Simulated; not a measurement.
## TiRu: pressure against volume

TiRu, Pm-3m, a = 3.066 Å. The structure is a COD entry; whether it is the stable form wasn't checked. The program: r2SCAN, PAW, 500 eV, Γ-centred 14×14×14 mesh on 2 atoms, Gaussian smearing 0.10 eV; no spin polarisation. Symmetry fixes shape and atoms, so the cell is only scaled; pressure is positive in compression.

```tsv
V (Å³/atom)	P (GPa)
13.548	16.20
13.980	7.45
14.413	0.00
14.845	-6.34
15.277	?
```

Problem. Take V0 = 14.413 Å³/atom, fit the third-order Birch–Murnaghan form to the other rows, and predict the missing pressure.

Solution. With the Eulerian strain f = ½[(V0/V)^(2/3) − 1] and y = P/[3f(1 + 2f)^(5/2)], the form is the line y = B0 + 1.5 B0 (B0′ − 4) f. Rows (f, y): 0.02106, 231.3; 0.01027, 229.8; -0.00975, 227.7. Means f = 0.007193, y = 229.60; Σ(Δf)² = 0.0004888, ΣΔfΔy = 0.05638; the slope is their ratio. y = 228.8 + 115.3 f GPa, so B0 = 228.8 GPa and B0′ = 4 + 2 × (115.3)/(3 × 228.8) = 4.34. At V = 15.277, f = -0.01903, y = 226.61 and P = -11.74 GPa. The run gave -11.76 GPa, so the fit is 0.02 GPa too high, a small miss on the scale of the series. The form still works here, 33 % of the fitted range beyond its end.

Wall time of the runs with 2 atoms in the input, where recorded: r2SCAN single point (4 runs), 9.2 to 9.9 s each; r2SCAN cell relaxation, 31 s. They ran on one thread of Arm Neoverse V1. The times give a sense of scale, and aren't a controlled comparison. The hosts were shared with other jobs. The program was a development build.
